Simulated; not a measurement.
## Rb2PdCl6: settings compared

The input file (plane waves):

```yaml
crystal:
  lattice:
    - [0.0, 4.956262, 4.956262]
    - [4.956262, 0.0, 4.956262]
    - [4.956262, 4.956262, 0.0]
  atoms:
    - { symbol: Pd, position: [0.0, 0.0, 0.0] }
    - { symbol: Rb, position: [0.25, 0.25, 0.25] }
    - { symbol: Rb, position: [0.75, 0.75, 0.75] }
    - { symbol: Cl, position: [0.76, 0.24, 0.24] }
    - { symbol: Cl, position: [0.24, 0.76, 0.24] }
    - { symbol: Cl, position: [0.24, 0.76, 0.76] }
    - { symbol: Cl, position: [0.76, 0.24, 0.76] }
    - { symbol: Cl, position: [0.24, 0.24, 0.76] }
    - { symbol: Cl, position: [0.76, 0.76, 0.24] }
  symmetry: { tolerance: 0.0003 }
kpoints:
  mp_grid: { grid: [3, 3, 3], shift: [0, 0, 0] }
magnetization:
  spin_polarized: false
scf:
  occupations: { method: fermi_dirac }
hamiltonian:
  pseudopotentials: { kind: paw }
  xc: pbe
basis:
  ecutwfc: 420
output:
  forces: true
  stress: true
  eigenvalues: true
  write_density: true
  write_potential: true
  elf: true
  volumetric_format: npy
```

The command:

```bash
dft run input.yaml --threads 1 --pin off --max-ram 2560MiB --backend cpu --events-out ev --progress --plain --runs-dir out
```

Origin of the cell: a database entry, scaled a little.

The smearing width isn't typed, so it takes its default of 0.1 eV.

Output of this run (shortened):

```
Pseudopotentials: kind: paw
Pseudopotential: Pd, paw, valence charge 18, recommended cutoff 420 eV (normal), Pd.paw
Pseudopotential: Rb, paw, valence charge 9, recommended cutoff 420 eV (normal), Rb.paw
Pseudopotential: Cl, paw, valence charge 7, recommended cutoff 420 eV (normal), Cl.paw
Functional definition: PBE
  exchange = pbe_x(kappa = kappa, mu = beta*pi^2/3)
  correlation = pbe_c(beta = beta)
Crystal: 9 atoms, lattice volume = 243.497 Å³
Basis set: ecut = 420 eV, 4693 PW (Γ), exchange–correlation on 96×96×96 points (8 copies of the dense FFT grid, shifted against one another)
Bands: 48, of which v1, the nominal top of the filled ones, is band 39 counted from 1 (38 counted from 0)
Symmetry: 48 space group operations
Space group: Fm-3m (ITA 225), of the structure as read, at distance tolerance 1.9e-3 Å
[… 7 lines left out …]
Initial density: superposition of atomic densities (neutral atoms: chi_scale 0, normalization atom), corrected by the library's trained network
Functional: x = pbe(κ = 0.804, μ = 0.219515), c = pbe(β = 0.066725)
SCF iter   1: F=—  HF=-19995.119372 eV  Δρ=8.36e-4  dr2=5.71e-4  defer=4
SCF iter   2: F=—  HF=-19995.119711 eV  Δρ=4.64e-4  dr2=1.96e-4  defer=6
SCF iter   3: F=—  HF=-19995.119993 eV  Δρ=4.10e-4  dr2=5.88e-4  defer=6  recentre
SCF iter   4: F=—  HF=-19995.119931 eV  Δρ=5.30e-5  dr2=9.37e-6  defer=6
SCF iter   5: F=—  HF=-19995.119753 eV  Δρ=1.91e-5  dr2=1.54e-6  defer=6
SCF iter   6: F=—  HF=-19995.119754 eV  Δρ=8.32e-6  dr2=2.40e-7  defer=6
SCF iter   7: F=-19995.119754 eV  HF=-19995.119754 eV  Δρ=1.23e-6  dr2=6.94e-9
SCF 1 converged in 7 iterations: F = -19995.119754 eV  dr2 = 6.94e-9
SCF converged after 7 iterations
Free energy (F): -19995.119754 eV
Harris-Foulkes:  -19995.119754 eV  (|F-HF|=7.64e-11)
Internal energy: -19995.116399 eV  (E = F + TS)
E sigma→0 (E₀):  -19995.118077 eV
Entropy (-TS):   -0.003355 eV (-0.373 meV/atom)
Fermi energy:    3.388949 eV
--- Per-component energies (eV) ---
  E_band       = -683.496723
  E_kinetic    = 1857.999372
  E_local      = -6618.887966  (includes V_loc(G=0)·N_el)
  E_nonlocal   = 732.762843
  E_hartree    = 2469.986460
  E_xc         = -1071.154810
  E_vxc        = -1215.546300  (∫ρ·V_xc dr)
  E_paw        = -12938.864346  (= ΣΔE_a)
  E_vpaw       = -379.796354  (= ΣTr[D̂ρ^β])
  E_aug_tail   = 0.000755  (compensation charges beyond the density's cutoff)
  E_ewald      = -4426.958707
  E_smearing   = -0.003355  (= −TS)
  Σ components = -19995.119754   (vs F -19995.119754, Δ=0.00e0)
--- Forces (eV/Å), atoms counted from 1 ---
  atom   1  Pd    -0.000000     0.000000     0.000000
  atom   2  Rb    -0.000000    -0.000000     0.000000
  atom   3  Rb    -0.000000    -0.000000    -0.000000
  atom   4  Cl    -0.418055    -0.000000    -0.000000
  atom   5  Cl     0.000000    -0.418055    -0.000000
  atom   6  Cl     0.418055     0.000000    -0.000000
  atom   7  Cl    -0.000000     0.418055    -0.000000
  atom   8  Cl     0.000000     0.000000    -0.418055
  atom   9  Cl     0.000000     0.000000     0.418055
  max |Σ_I F_I| component: 2.22e-16 eV/Å
--- Stress (GPa, compression-positive) ---
        0.096242      -0.000000      -0.000000
        0.000000       0.096242       0.000000
        0.000000       0.000000       0.096242
  P = ⅓ Tr σ = 0.0962 GPa (0.962 kbar)
```

The same input was run again with these changes:

1. `scf.algorithm` default → direct_min; `scf.n_extra_bands` default → 32; typed moments: none
2. `basis.xc_grid` default → 1; `scf.initial_density.chi_scale` default → 0.3
3. `hamiltonian.xc` pbe → r2scan; `accuracy` default → low; `scf.occupations.width` default → 0.05
4. `basis.ecutrho_ratio` default → 0; `scf.max_iter` default → 50

```
 run            end  SCF iterations  P (GPa)  max force component (eV/Å)  moment (μB)  ΔE(σ→0) (meV/atom)
base      converged               7     0.10                       0.418            –                   0
   1      converged               4     0.10                       0.418            –                0.00
   2      converged              11     0.10                       0.418            –                0.00
   3      converged               7    -1.28                       0.547            –                   –
   4  input refused               0        –                           –            –                   –
```

Energies are compared only where functional, datasets, charge and starting cell are the same.

Not properties of the system: run 3 (too coarse or loose: `accuracy` = low).

Run 3: the cutoff lies below the datasets' advice.

The base run ran for 3.2 s on 1 thread of Arm Neoverse V2 (shared host), peak memory 0.44 GiB, from the program's own first density.
